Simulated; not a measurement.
Property card for AlGaP2

The calculation used DFT PBE, scalar-relativistic, plane waves, PAW.

Plane waves to 420 eV, a k mesh through Γ of 12×12×10 on the computed 4-atom cell and Gaussian smearing (0.10 eV); no spin polarisation.

The structure is relaxed at this level of theory with its symmetry kept, and needn't be the ground state of this composition.

```yaml
crystal:
  lattice:
    - [3.65178, 0.00000, 0.00000]
    - [0.00000, 3.65178, 0.00000]
    - [0.00000, 0.00000, 5.11936]
  atoms:
    - { symbol: Al, position: [0.50000, 0.50000, 0.50000] }
    - { symbol: Ga, position: [0.00000, 0.00000, 0.50000] }
    - { symbol: P, position: [0.50000, 0.50000, 0.00000] }
    - { symbol: P, position: [0.00000, 0.00000, 0.00000] }
```

| Property | Result |
| --- | --- |
| Space group | P4/mmm (No. 123) |
| Volume per atom | 17.07 Å³ |
| Formation energy from the elements' standard states (uncorrected) | +0.148 eV/atom |
| Kohn–Sham band gap | none (metal) |
| Density of states at the Fermi level | 1.4 states/eV per cell |
| Orbital (Löwdin) character within 0.5 eV of the Fermi level | P 3p 46 %, Ga 4p 20 %, Al 3p 15 % |
| Bader charge by site (e) | Al (1 in the cell) 1.39, Ga (1 in the cell) -0.50, P (1 in the cell) -0.64, P (1 in the cell) -0.24 |

Another cell of AlGaP2 relaxed alike, in P-4m2, lies 0.68 eV/atom lower, so this cell isn't the stable form at this level.

The cell was found from a structure generator's guess, not taken from experiment. Löwdin shares on free-atom orbitals overweight diffuse shells.

Wall times with 4 atoms in the input, where recorded: PBE cell relaxation (2 runs), 57 to 60 s each; PBE single point, 59 s. They ran on one thread of Intel Xeon Platinum 8488C (Sapphire Rapids). Launch command: `dft run input.yaml --threads 1 --pin off --max-ram 2560MiB --backend cpu --events-out ev --progress --plain --runs-dir out`. The times give a sense of scale, and aren't a controlled comparison. The hosts were shared, so the times are rough. The program was a development build.
